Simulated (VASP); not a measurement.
Set up this calculation in VASP 6.6.1, as the native input.

| Quantity | Value |
| --- | --- |
| Task | relaxation of cell and atoms |
| Functional | PBE |
| Potentials or basis | VASP PAW PBE potentials, release 64 (Cu, Pt) |
| Cutoff | 600 eV |
| k mesh | 6 × 6 × 6 |
| Occupations | fermi-dirac, width 0.02 eV |
| Spin | no spin polarisation |
| Dipole correction | no |
| Further INCAR settings | ALGO = Normal; EDIFF = 1e-06; IBRION = 2; EDIFFG = -0.005; NSW = 80; ISIF = 3 |

The structure of Cu3Pt lies in POSCAR:

```
Cu3Pt
1.0
    3.7100000000      0.0000000000      0.0000000000
    0.0000000000      3.7100000000      0.0000000000
    0.0000000000      0.0000000000      3.7100000000
Cu Pt
3 1
Direct
    0.0000000000      0.5000000000      0.5000000000
    0.5000000000      0.0000000000      0.5000000000
    0.5000000000      0.5000000000      0.0000000000
    0.0000000000      0.0000000000      0.0000000000
```

One way to write it, as run:

INCAR

```
SYSTEM = Cu3Pt
PREC     = Accurate       ! precision mode
ENCUT    = 600            ! plane-wave cutoff, eV
EDIFF    = 1E-6           ! SCF threshold, eV
ISMEAR   = -1             ! smearing method
SIGMA    = 0.02           ! smearing width, eV
LREAL    = .FALSE.        ! projectors in reciprocal space
LASPH    = .TRUE.         ! aspherical terms in the spheres
NELM     = 100            ! most SCF steps
ALGO     = Normal         ! electronic algorithm
ISIF     = 3              ! what is computed and relaxed
LWAVE    = .FALSE.        ! write WAVECAR
LCHARG   = .FALSE.        ! write CHGCAR
GGA      = PE             ! functional
IBRION   = 2              ! ionic algorithm
NSW      = 80             ! ionic steps
EDIFFG   = -0.005         ! ionic threshold
```

KPOINTS

```
regular mesh
0
G
  6 6 6
  0 0 0
```

Potentials or basis: VASP PAW PBE potentials, release 64 (Cu, Pt).

Launch:

```console
$ cat potpaw_PBE.64/Cu/POTCAR potpaw_PBE.64/Pt/POTCAR > POTCAR
$ mpirun -np 1 vasp_std > vasp.out
```

Results of the run:

- Relaxed volume: 12.95 Å³/atom
- Relaxed cell: a = 3.728 Å, b = 3.728 Å, c = 3.728 Å, α = 90.00°, β = 90.00°, γ = 90.00°
- Space group after relaxing (to 0.05 Å): Pm-3m (No. 221)
- Energy gained by relaxing: 1.4 meV/atom
- Ionic steps: 4
- Pressure after relaxing: 0.0 GPa
- Band gap on the k mesh: none (metal or under the smearing width)

It took 51 s on 1 thread of Intel(R) Xeon(R) 6975P-C (Granite Rapids), with other jobs on the host, peak memory 0.18 GiB.
